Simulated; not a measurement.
# WSeS: further runs

One slab, WSeS, is run at these levels: PBEsol; tasks: single point.

Program: an electronic-structure code. These are calculated values, not measurements. Logs are shortened: lines on timing, memory, paths and dates and some standing lists are left out, and cuts for length are marked.

### Step 1. Starting point

The cell holds a slab with vacuum, 6 atoms: a = 3.248 Å, b = 3.248 Å, c = 22.773 Å, α = 90.00°, β = 90.00°, γ = 120.00°.

### Step 2. Single point, PBEsol, 32.59 Å³/atom (volume scaled by 0.94)

Contents of input.yaml:

```yaml
crystal:
  lattice:
    - [3.1815297928, 0.0, 0.0]
    - [-1.5907648965, 2.7552856235, 0.0]
    - [0.0, 0.0, 22.308489312]
  atoms:
    - { symbol: W, position: [0.3333333333, 0.6666666667, 0.4513228] }
    - { symbol: W, position: [0.0, 0.0, 0.15054715] }
    - { symbol: Se, position: [0.0, 0.0, 0.37720394] }
    - { symbol: Se, position: [0.0, 0.0, 0.52538137] }
    - { symbol: S, position: [0.3333333333, 0.6666666667, 0.21810246] }
    - { symbol: S, position: [0.3333333333, 0.6666666667, 0.08304627] }
kpoints:
  mp_grid: { grid: [9, 9, 2] }
scf:
  occupations: { method: fermi_dirac, width: 0.05 }
hamiltonian:
  xc: pbesol
  pseudopotentials: { kind: all_electron, lapw: { basis_error: 0.001 } }
output:
  forces: true
  stress: true
  eigenvalues: true
```

Potentials or basis: all-electron LAPW, scalar-relativistic.

Run with:

```sh
> dft run input.yaml --threads 4 --pin off --max-ram 12288MiB --backend cpu --events-out ev --progress --plain --runs-dir out
```

The log of the run:

```text
Warning: RAYON_NUM_THREADS=4 ignored (pool sized by the plan → 4); use --threads N
LAPW: plane waves up to 9.352 Å⁻¹, error target 1.0e-3 eV per atom; small_component_spin mean_spin; S in spheres of 1.081 Å, 14 of its electrons in bands, Dirac shells []; Se in spheres of 1.177 Å, 24 of its electrons in bands, Dirac shells []; W in spheres of 1.294 Å, 44 of its electrons in bands, Dirac shells [] (how accurate: hamiltonian.pseudopotentials.lapw.basis_error, Limitations)
Engine: dft, aarch64-unknown-linux-gnu
Pseudopotentials: kind: all_electron
Pseudopotential: W, LAPW, valence charge 44, lapw/all_electron/scalar/gaussian/W, Koelling and Harmon's equation, gaussian nucleus
Pseudopotential: Se, LAPW, valence charge 24, lapw/all_electron/scalar/gaussian/Se, Koelling and Harmon's equation, gaussian nucleus
Pseudopotential: S, LAPW, valence charge 14, lapw/all_electron/scalar/gaussian/S, Koelling and Harmon's equation, gaussian nucleus
Functional definition: PBEsol
  exchange = pbesol_x
  correlation = pbesol_c
Crystal: 6 atoms, lattice volume = 195.557 Å³
Basis set: ecut = 333.21330098080057 eV, 2719 PW (Γ), exchange–correlation at level 2
Bands: 99, of which v1, the nominal top of the filled ones, is band 82 counted from 1 (81 counted from 0)
Symmetry: 6 space group operations
Space group: P3m1 (ITA 156), of the structure as read, at distance tolerance 5.8e-5 Å
k-points: 24 of 162 (time reversal used)
Non-local potential: W, projectors of the file, none
Non-local potential: Se, projectors of the file, none
Non-local potential: S, projectors of the file, none
Initial wavefunctions: plane waves of lowest kinetic energy (no species holds an atomic orbital)
Functional: x = pbesol(κ = 0.804, μ = 0.12345679012345678), c = pbesol(β = 0.046)
iter 1 solved again at ethr=1.48e-3 eV; its pass at ethr=1.00e-1 eV (dr2=2.43e0 eV) is discarded
SCF iter   1: F=—  HF=-1032005.721371 eV  |F-HF|=—  |Δ(HF+E_count)|=         —  Δρ=2.61e-2  dr2=2.43e0  ethr=1.48e-3  ⟨swp⟩=2.0  Hψ=15368  notcnv=0
preconditioner: auto → Resta (q_TF=auto, 2.649 Å⁻¹)  ε∞=2.0  [insulator: Δε(μ)=1.093 eV  Ē_g=21.129 eV  σ=0.050 eV  W_gap=1.00  n_scr=72 (ndim 8)  ℏωp=21.2 eV  f_vac=0.481  D(μ)=0.00/eV (n_scr^D=0)  ε∞_Penn≈2.0  vacuum switching on, ρ_ref=3.2e-2 e/Å³]
SCF iter   2: F=—  HF=-1032005.042749 eV  |F-HF|=—  |Δ(HF+E_count)|=   6.79e-1  Δρ=1.27e-2  dr2=5.67e-1  ethr=1.48e-3  ⟨swp⟩=3.1  Hψ=7593  notcnv=0
preconditioner: auto → LDOS  [insulator: Δε(μ)=0.169 eV  Ē_g=11.396 eV  σ=0.050 eV  W_gap=0.69  n_scr=72 (ndim 8)  ℏωp=15.9 eV  f_vac=0.486  D(μ)=0.26/eV (n_scr^D=2)  ε∞_Penn≈3.0  β→1.0]
SCF iter   3: F=—  HF=-1032005.133908 eV  |F-HF|=—  |Δ(HF+E_count)|=   9.12e-2  Δρ=1.11e-2  dr2=9.84e-1  ethr=3.46e-4  ⟨swp⟩=3.1  Hψ=7736  notcnv=0
SCF iter   4: F=—  HF=-1032004.965438 eV  |F-HF|=—  |Δ(HF+E_count)|=   1.68e-1  Δρ=4.81e-3  dr2=3.58e-1  ethr=3.46e-4  ⟨swp⟩=3.1  Hψ=7319  notcnv=0
SCF iter   5: F=—  HF=-1032004.916760 eV  |F-HF|=—  |Δ(HF+E_count)|=   4.87e-2  Δρ=2.01e-3  dr2=5.03e-2  ethr=2.18e-4  ⟨swp⟩=3.0  Hψ=7006  notcnv=0
SCF iter   6: F=—  HF=-1032004.915408 eV  |F-HF|=—  |Δ(HF+E_count)|=         —  Δρ=1.32e-3  dr2=3.87e-2  ethr=3.07e-5  ⟨swp⟩=3.0  Hψ=7416  notcnv=0
the basis was enlarged: its passes take 665.2 KiB over the memory plan, 4 of 4 planned eigensolver slots
iter 7 solved again at ethr=5.54e-7 eV; its pass at ethr=2.36e-5 eV (dr2=9.08e-4 eV) is discarded
SCF iter   7: F=—  HF=-1032004.911477 eV  |F-HF|=—  |Δ(HF+E_count)|=   3.93e-3  Δρ=3.83e-4  dr2=9.06e-4  ethr=5.54e-7  ⟨swp⟩=2.0  Hψ=11690  notcnv=0
SCF iter   8: F=—  HF=-1032004.911351 eV  |F-HF|=—  |Δ(HF+E_count)|=   1.25e-4  Δρ=1.70e-4  dr2=2.74e-4  ethr=5.52e-7  ⟨swp⟩=3.0  Hψ=7048  notcnv=0
SCF iter   9: F=—  HF=-1032004.911310 eV  |F-HF|=—  |Δ(HF+E_count)|=   4.13e-5  Δρ=1.21e-4  dr2=9.45e-5  ethr=1.67e-7  ⟨swp⟩=3.0  Hψ=7060  notcnv=0
SCF iter  10: F=—  HF=-1032004.911298 eV  |F-HF|=—  |Δ(HF+E_count)|=   1.20e-5  Δρ=4.50e-5  dr2=5.55e-6  ethr=5.76e-8  ⟨swp⟩=2.9  Hψ=6740  notcnv=0
SCF iter  11: F=—  HF=-1032004.911298 eV  |F-HF|=—  |Δ(HF+E_count)|=   5.01e-7  Δρ=8.94e-6  dr2=1.93e-7  ethr=3.39e-9  ⟨swp⟩=3.0  Hψ=6764  notcnv=0
SCF iter  12: F=—  HF=-1032004.911299 eV  |F-HF|=—  |Δ(HF+E_count)|=   4.11e-8  Δρ=5.17e-6  dr2=1.69e-7  ethr=1.18e-10  ⟨swp⟩=3.0  Hψ=7109  notcnv=0
SCF iter  13: F=-1032004.911298 eV  HF=-1032004.911299 eV  |F-HF|=3.10e-8  |Δ(HF+E_count)|=   2.26e-8  Δρ=1.78e-6  dr2=3.07e-8  ethr=1.03e-10  ⟨swp⟩=2.1  Hψ=6703  notcnv=0
SCF 1 converged in 13 iterations: F = -1032004.911298 eV  dr2 = 3.07e-8
SCF converged after 13 iterations
Free energy (F): -1032004.911298 eV
Harris-Foulkes:  -1032004.911299 eV  (|F-HF|=3.10e-8)
Internal energy: -1032004.911294 eV  (E = F + TS)
E sigma→0 (E₀):  -1032004.911296 eV
Entropy (-TS):   -0.000005 eV (-0.001 meV/atom)
Fermi energy:    6.730660 eV
--- Per-component energies (eV) ---
  E_band       = -16578.987906
  E_kinetic    = 1140471.901672
  E_xc         = -23474.215719
  E_electrostatic = -2149002.597248  (all electrons and nuclei)
  E_smearing   = -0.000005  (= −TS)
  E_closure    = 0.000000  (closes the sum)
  E_atoms      = -1031959.685125  (free atoms, spherical and without spin; not in F)
  Σ components = -1032004.911298   (vs F -1032004.911298, Δ=0.00e0)
  Basis errors (estimates in eV, not in F): energy 3.2e-4 per atom: plane waves 2.9e-4 (1.7e-4 summed), levels above the bands 5.4e-79, relativity 2.8e-8, radial functions 3.4e-5, core shells 1.6e-7; eigenvalues (radial functions only) 1.8e-6; not estimated: angular momenta, meshes, grids; target (lapw.basis_error) 1.0e-3; muffin-tin radii S 1.081 Å, Se 1.177 Å, W 1.294 Å
--- Forces (eV/Å), atoms counted from 1 ---
  atom   1  W      0.00000000    -0.00000000    -0.01424563
  atom   2  W      0.00000000     0.00000000     0.01159691
  atom   3  Se     0.00000000    -0.00000000    -1.09476857
  atom   4  Se    -0.00000000    -0.00000000     1.08233607
  atom   5  S     -0.00000000     0.00000000     1.04672716
  atom   6  S      0.00000000     0.00000000    -1.03167624
  max |Σ_I F_I| component: 3.03e-5 eV/Å
--- Stress (GPa, compression-positive) ---
        3.311568       0.000000      -0.000000
        0.000000       3.311568       0.000000
       -0.000000       0.000000       5.369391
  P = ⅓ Tr σ = 3.9975 GPa (39.975 kbar)
--- Band table (eV; the first three rows and the last of 24) ---
  k-point 0: bands = ["-411.8239", "-411.8239", "-411.8230", "-411.0295", "-411.0182", "-411.0182", "-227.1174", "-227.1174", "-227.1101", "-227.1101", "-227.0968", "-226.3152", "-226.3152", "-226.3052", "-226.3015", "-226.3015", "-201.1335", "-201.1276", "-199.3527", "-199.3408", "-144.4239", "-144.4239", "-144.4124", "-144.4124", "-144.3707", "-144.3569", "-140.8149", "-140.8149", "-140.8098", "-140.8098", "-140.7701", "-140.7628", "-68.2242", "-67.4327", "-41.2679", "-41.2679", "-41.2632", "-41.2632", "-41.2364", "-41.2364", "-41.2302", "-41.2302", "-41.2234", "-41.2162", "-32.5410", "-32.3960", "-32.3960", "-31.8314", "-31.5875", "-31.5875", "-22.4894", "-22.4894", "-22.4856", "-22.4663", "-22.4653", "-22.4653", "-22.4617", "-21.6839", "-21.6839", "-21.6729", "-21.6728", "-21.6721", "-21.6721", "-21.6547", "-9.3814", "-9.0585", "-7.6312", "-7.4423", "-0.9141", "-0.3692", "2.3783", "2.3783", "3.3677", "3.7325", "3.7325", "3.8746", "3.8746", "4.1509", "5.1724", "5.1724", "5.5723", "6.0827", "8.5254", "8.5254", "8.8874", "8.8874", "9.6593", "9.6593", "9.8987", "9.8987", "10.6910", "10.9404", "11.2863", "11.9787", "12.8623", "13.9808", "14.2114", "14.5607", "15.1712"]
  k-point 1: bands = ["-411.8239", "-411.8239", "-411.8230", "-411.0295", "-411.0182", "-411.0182", "-227.1174", "-227.1174", "-227.1101", "-227.1101", "-227.0968", "-226.3152", "-226.3152", "-226.3052", "-226.3015", "-226.3015", "-201.1335", "-201.1276", "-199.3527", "-199.3408", "-144.4239", "-144.4239", "-144.4124", "-144.4124", "-144.3707", "-144.3569", "-140.8149", "-140.8149", "-140.8098", "-140.8098", "-140.7701", "-140.7628", "-68.2242", "-67.4327", "-41.2679", "-41.2679", "-41.2632", "-41.2632", "-41.2364", "-41.2364", "-41.2302", "-41.2302", "-41.2234", "-41.2162", "-32.5410", "-32.3960", "-32.3960", "-31.8314", "-31.5875", "-31.5875", "-22.4894", "-22.4894", "-22.4856", "-22.4663", "-22.4653", "-22.4653", "-22.4617", "-21.6839", "-21.6839", "-21.6729", "-21.6728", "-21.6721", "-21.6721", "-21.6547", "-9.3814", "-9.0585", "-7.6312", "-7.4423", "-0.9141", "-0.3692", "2.3783", "2.3783", "3.3677", "3.7325", "3.7325", "3.8746", "3.8746", "4.1509", "5.1724", "5.1724", "5.5723", "6.0827", "8.5254", "8.5254", "8.8874", "8.8874", "9.6593", "9.6593", "9.8987", "9.8987", "10.7056", "10.9071", "11.3076", "11.9865", "12.8478", "13.9307", "14.2101", "14.6604", "15.1740"]
  k-point 2: bands = ["-411.8239", "-411.8239", "-411.8230", "-411.0295", "-411.0182", "-411.0182", "-227.1174", "-227.1174", "-227.1101", "-227.1101", "-227.0968", "-226.3152", "-226.3152", "-226.3052", "-226.3015", "-226.3015", "-201.1335", "-201.1276", "-199.3527", "-199.3408", "-144.4239", "-144.4239", "-144.4124", "-144.4124", "-144.3707", "-144.3569", "-140.8149", "-140.8149", "-140.8098", "-140.8098", "-140.7701", "-140.7628", "-68.2222", "-67.4307", "-41.2679", "-41.2671", "-41.2633", "-41.2624", "-41.2367", "-41.2365", "-41.2305", "-41.2303", "-41.2231", "-41.2158", "-32.5333", "-32.4382", "-32.4057", "-31.8226", "-31.6290", "-31.5969", "-22.4896", "-22.4888", "-22.4843", "-22.4678", "-22.4661", "-22.4654", "-22.4611", "-21.6841", "-21.6834", "-21.6729", "-21.6724", "-21.6723", "-21.6715", "-21.6562", "-9.1729", "-8.8427", "-7.5272", "-7.3773", "-0.6811", "-0.1071", "1.8995", "2.5852", "2.7574", "3.3009", "3.4282", "3.4364", "4.0885", "4.3160", "4.8289", "5.1624", "5.5360", "5.8918", "8.4010", "8.4849", "8.6900", "8.9198", "9.0992", "9.2778", "9.6184", "10.0058", "11.1781", "11.4663", "11.8023", "12.7521", "13.2410", "14.2338", "14.7617", "15.0009", "15.4100"]
  k-point 23: bands = ["-411.8239", "-411.8239", "-411.8230", "-411.0295", "-411.0182", "-411.0182", "-227.1174", "-227.1174", "-227.1101", "-227.1101", "-227.0968", "-226.3152", "-226.3152", "-226.3052", "-226.3015", "-226.3015", "-201.1335", "-201.1276", "-199.3527", "-199.3408", "-144.4239", "-144.4239", "-144.4124", "-144.4124", "-144.3707", "-144.3569", "-140.8149", "-140.8149", "-140.8098", "-140.8098", "-140.7701", "-140.7628", "-68.2046", "-67.4134", "-41.2650", "-41.2636", "-41.2598", "-41.2590", "-41.2390", "-41.2379", "-41.2324", "-41.2317", "-41.2199", "-41.2125", "-32.6614", "-32.6201", "-32.4661", "-31.8477", "-31.8078", "-31.7461", "-22.4886", "-22.4857", "-22.4806", "-22.4729", "-22.4699", "-22.4695", "-22.4560", "-21.6832", "-21.6806", "-21.6770", "-21.6765", "-21.6688", "-21.6676", "-21.6609", "-6.8904", "-6.6701", "-6.2722", "-6.2670", "-0.4018", "0.0961", "0.3643", "0.6201", "0.9549", "1.5347", "1.6150", "2.3141", "2.4958", "2.7253", "3.4265", "3.7977", "5.5382", "6.2665", "7.1938", "8.2409", "8.9547", "9.3565", "9.8651", "10.2065", "11.3167", "11.8822", "12.3464", "12.4548", "12.6849", "13.3388", "14.9723", "15.0936", "16.4252", "16.7055", "16.7351"]
```

Wall time 2.4 min (4 threads of Arm Neoverse V1, shared host); peak memory 1.5 GiB.

Results:

```
Free energy            : -1032004.9113 eV
Largest force          : 1.095 eV/Å
Band gap on the k mesh : 0.93 eV, direct
```

Caveat: spin-orbit coupling is left out, which moves the levels of the heavy elements.

### Step 3. Single point, PBEsol, 33.29 Å³/atom (volume scaled by 0.96)

input.yaml: that of step 2 with these lines changed.

```diff
@@ -2,5 +2,5 @@
   lattice:
-    - [3.1815297928, 0.0, 0.0]
-    - [-1.5907648965, 2.7552856235, 0.0]
-    - [0.0, 0.0, 22.308489312]
+    - [3.2039356704, 0.0, 0.0]
+    - [-1.6019678352, 2.7746896827, 0.0]
+    - [0.0, 0.0, 22.4655965256]
   atoms:
```

Potentials or basis: all-electron LAPW, scalar-relativistic.

Run with:

```sh
> dft run input.yaml --threads 4 --pin off --max-ram 12288MiB --backend cpu --events-out ev --progress --plain --runs-dir out
```

Wall time 2.6 min (4 threads of Arm Neoverse V1, shared host); peak memory 1.5 GiB.

The run converged. Its results:

| Property | Result |
| --- | --- |
| Free energy | -1032004.9878 eV |
| Largest force | 0.674 eV/Å |
| Band gap on the k mesh | 0.88 eV, direct |

Caveat: spin-orbit coupling is left out, which moves the levels of the heavy elements.

### Step 4. Single point, PBEsol, 33.98 Å³/atom (volume scaled by 0.98)

input.yaml: that of step 3 with these lines changed.

```diff
@@ -2,5 +2,5 @@
   lattice:
-    - [3.2039356704, 0.0, 0.0]
-    - [-1.6019678352, 2.7746896827, 0.0]
-    - [0.0, 0.0, 22.4655965256]
+    - [3.2260324767, 0.0, 0.0]
+    - [-1.6130162384, 2.7938260783, 0.0]
+    - [0.0, 0.0, 22.6205365702]
   atoms:
```

Run with:

```sh
> dft run input.yaml --threads 4 --pin off --max-ram 12288MiB --backend cpu --events-out ev --progress --plain --runs-dir out
```

Run time: 2.2 min. Hardware: 4 threads of Arm Neoverse V1, shared host; peak memory 1.5 GiB.

The run converged. Its results:

| Property | Result |
| --- | --- |
| Free energy | -1032005.0135 eV |
| Largest force | 0.286 eV/Å |
| Band gap on the k mesh | 0.84 eV, direct |

Caveat: spin-orbit coupling is left out, which moves the levels of the heavy elements.

### Step 5. Single point, PBEsol, 34.67 Å³/atom

input.yaml: that of step 4 with these lines changed.

```diff
@@ -2,5 +2,5 @@
   lattice:
-    - [3.2260324767, 0.0, 0.0]
-    - [-1.6130162384, 2.7938260783, 0.0]
-    - [0.0, 0.0, 22.6205365702]
+    - [3.2478306547, 0.0, 0.0]
+    - [-1.6239153274, 2.8127038542, 0.0]
+    - [0.0, 0.0, 22.77338267]
   atoms:
```

Run with:

```sh
> dft run input.yaml --threads 4 --pin off --max-ram 12288MiB --backend cpu --events-out ev --progress --plain --runs-dir out
```

It took 2.4 min on 4 threads of Arm Neoverse V1, shared host; peak memory 1.5 GiB.

Results (log left out):

```
Free energy            : -1032004.9938 eV
Largest force          : 0.121 eV/Å
Band gap on the k mesh : 0.79 eV, direct
```

Caveat: spin-orbit coupling is left out, which moves the levels of the heavy elements.

### Step 6. Single point, PBEsol, 35.37 Å³/atom (volume scaled by 1.02)

input.yaml: that of step 5 with these lines changed.

```diff
@@ -2,5 +2,5 @@
   lattice:
-    - [3.2478306547, 0.0, 0.0]
-    - [-1.6239153274, 2.8127038542, 0.0]
-    - [0.0, 0.0, 22.77338267]
+    - [3.2693400938, 0.0, 0.0]
+    - [-1.634670047, 2.8313315749, 0.0]
+    - [0.0, 0.0, 22.9242041691]
   atoms:
```

Potentials or basis: all-electron LAPW, scalar-relativistic.

Run with:

```sh
> dft run input.yaml --threads 4 --pin off --max-ram 12288MiB --backend cpu --events-out ev --progress --plain --runs-dir out
```

Wall time 2.3 min (4 threads of Arm Neoverse V1, shared host); peak memory 1.5 GiB.

Results (log left out):

```yaml
Free_energy: -1032004.9333 eV
Largest_force: 0.448 eV/Å
Band_gap_on_the_k_mesh: 0.75 eV, direct
```

Caveat: spin-orbit coupling is left out, which moves the levels of the heavy elements.

### Step 7. Single point, PBEsol, 36.06 Å³/atom (volume scaled by 1.04)

input.yaml: that of step 6 with these lines changed.

```diff
@@ -2,5 +2,5 @@
   lattice:
-    - [3.2693400938, 0.0, 0.0]
-    - [-1.634670047, 2.8313315749, 0.0]
-    - [0.0, 0.0, 22.9242041691]
+    - [3.2905701698, 0.0, 0.0]
+    - [-1.645285085, 2.84971736, 0.0]
+    - [0.0, 0.0, 23.0730668089]
   atoms:
```

Run with:

```sh
> dft run input.yaml --threads 4 --pin off --max-ram 12288MiB --backend cpu --events-out ev --progress --plain --runs-dir out
```

It took 2.4 min on 4 threads of Arm Neoverse V1, shared host; peak memory 1.5 GiB.

It converged, with:

- Free energy: -1032004.8363 eV
- Largest force: 0.751 eV/Å
- Band gap on the k mesh: 0.71 eV, direct

Caveat: spin-orbit coupling is left out, which moves the levels of the heavy elements.

### Step 8. Single point, PBEsol, 36.75 Å³/atom (volume scaled by 1.06)

input.yaml: that of step 7 with these lines changed.

```diff
@@ -2,5 +2,5 @@
   lattice:
-    - [3.2905701698, 0.0, 0.0]
-    - [-1.645285085, 2.84971736, 0.0]
-    - [0.0, 0.0, 23.0730668089]
+    - [3.3115297806, 0.0, 0.0]
+    - [-1.6557648903, 2.8678689154, 0.0]
+    - [0.0, 0.0, 23.2200329803]
   atoms:
```

Run with:

```sh
> dft run input.yaml --threads 4 --pin off --max-ram 12288MiB --backend cpu --events-out ev --progress --plain --runs-dir out
```

Run time: 2.2 min. Hardware: 4 threads of Arm Neoverse V1, shared host; peak memory 1.5 GiB.

It converged, with:

```yaml
Free_energy: -1032004.7067 eV
Largest_force: 1.032 eV/Å
Band_gap_on_the_k_mesh: 0.68 eV, direct
```

Caveat: spin-orbit coupling is left out, which moves the levels of the heavy elements.

### Step 9. For comparison

An earlier run on the cell as given: functional PBEsol; potentials or basis all-electron LAPW, scalar-relativistic; cutoff 315 eV (chosen from the basis error); basis error allowed 0.001 eV/atom; k mesh 9 × 9 × 2; occupations fermi-dirac, width 0.05 eV; no spin polarisation.

* Largest force: 0.121 eV/Å
* Band gap on the k mesh: 0.79 eV, direct
